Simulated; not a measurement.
# Sm on a Ca site in CaWO4: two starts of the same cell

Computed with a plane-wave PAW code (scalar-relativistic, PAW set soft_2): PBE+U (Sm 6 eV), collinear spin, 420 eV cutoff, k-mesh 2×2×2 shifted by half a step.

The host crystal:

```
CELL_PARAMETERS angstrom
-2.65198 2.65198 5.76025
2.65198 -2.65198 5.76025
2.65198 2.65198 -5.76025
ATOMIC_POSITIONS crystal
Ca 0.25000 0.75000 0.50000
Ca 0.50000 0.50000 0.00000
W 0.75000 0.25000 0.50000
W 0.00000 0.00000 0.00000
O 0.15727 0.76552 0.09312
O 0.67240 0.06414 0.90688
O 0.59273 0.48448 0.40688
O 0.07760 0.18586 0.59312
O 0.51552 0.92240 0.10826
O 0.81414 0.40727 0.89174
O 0.23448 0.32760 0.39174
O 0.93586 0.84273 0.60826
```

The dopant sits at (0.250, 0.750, 0.500) in fractions of that cell, in a supercell of 24 atoms (matrix rows [[0,1,0],[-1,0,0],[1,1,2]]). It takes 1 of 4 such atoms, so the crystal is heavily doped. The two runs start Sm with different moments and its neighbours at different distances; then the atoms relax.

```
                                    start  starting moment on Sm (μB)  final moment along the start's (μB)  moment of the cell (μB)  4f electrons (Löwdin, with covalent weight)  nearest neighbours (Å)  gap on the mesh (eV)  carrier in a band of the host
 first (2.47 to 2.51 Å to the neighbours)                           6                                 5.72                     6.00                                          6.0     8 O at 2.53 to 2.56                  1.52                             no
second (2.43 to 2.46 Å to the neighbours)                           5                                 5.72                     6.00                                          6.0     8 O at 2.53 to 2.56                  1.52                             no
```

Task: Which start ends lower?

Result: Neither: both end within 0.01 eV, with a moment that matches Sm2+ (4f6).

Caveats: open f or d shells may hold a state above the lowest; the supercell is small; the atoms kept the symmetry of the start, so a distorted state could lie lower; a known weakness of the program can leave open 4f or 5f shells on a higher state.

Timing: 7 of the runs behind this needed 2.5 s to 4.6 min of wall time each (median 50 s), on 8 threads of Arm Neoverse V2. Of these: PBE single point (24 atoms), 2.5 s; PBE cell relaxation (12 atoms), 21 s; PBE+U relaxation (3 runs, 24 atoms), 50 to 59 s each; PBE phonon run, 4.6 min. Launch command: `dft run input.yaml --threads 8 --pin off --max-ram 14336MiB --backend cpu --events-out ev --progress --plain --runs-dir out`. Each time covers all that its run computed. The machines were shared with other jobs. The program was a development build.
